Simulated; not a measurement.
How settings move the results for HgPt

```xyz
2
Lattice="2.9710 0.0000 0.0000 0.0000 2.9710 0.0000 0.0000 0.0000 3.8250" Properties=species:S:1:pos:R:3 pbc="T T T"
Hg    0.0000    0.0000    0.0000
Pt    1.4855    1.4855    1.9125
```

Atoms are numbered in the order listed.

The cell comes from COD entry 1523215, which wasn't checked; take it as a given geometry.

Spin–orbit coupling is left out, though it moves levels of the heavy atoms by tenths of an eV or more.

These are results of DFT, PBE, PAW with the program's default frozen-core files, scalar-relativistic, not measurements.

Sampling and basis: a Γ-centred 12×12×10 k mesh, Fermi–Dirac smearing of 0.03 eV, cutoff 420 eV, no spin polarisation. One setting is then changed at a time.

P includes the program's estimate of the Pulay (finite-basis) term, listed apart; without it the pressure would be far more sensitive to the cutoff.

```tsv
PAW cutoff (eV)	free energy less the base's (meV/atom)	P (GPa)	Pulay term in P (GPa)	Vzz Hg1 (10²¹ V/m²)
420 (base)	0.0	11.95	?	-11.25
150	54179	-54.63	1603.75	-4.58
250	1415	?	98.69	-10.04
350	5.9	11.92	0.88	-11.21
500	-1.6	11.94	0.02	-11.22
600	-1.8	11.93	0.00	-11.22
```

(1) Fill in "P (GPa)" for the row "250".

(2) What belongs in the row "420 (base)", column "Pulay term in P (GPa)"?

Results:

(1) 15.62.

(2) 0.07.

Timing: 6 timed runs behind this (inputs of 2 atoms) took 6.1 to 21 s of wall time each (median 11 s), on one thread of Arm Neoverse V1 (where recorded). Launch command: `dft run input.yaml --threads 1 --pin off --max-ram 2048MiB --backend cpu --events-out ev --progress --plain --runs-dir out`. Some hosts were shared, and the program was a development build.
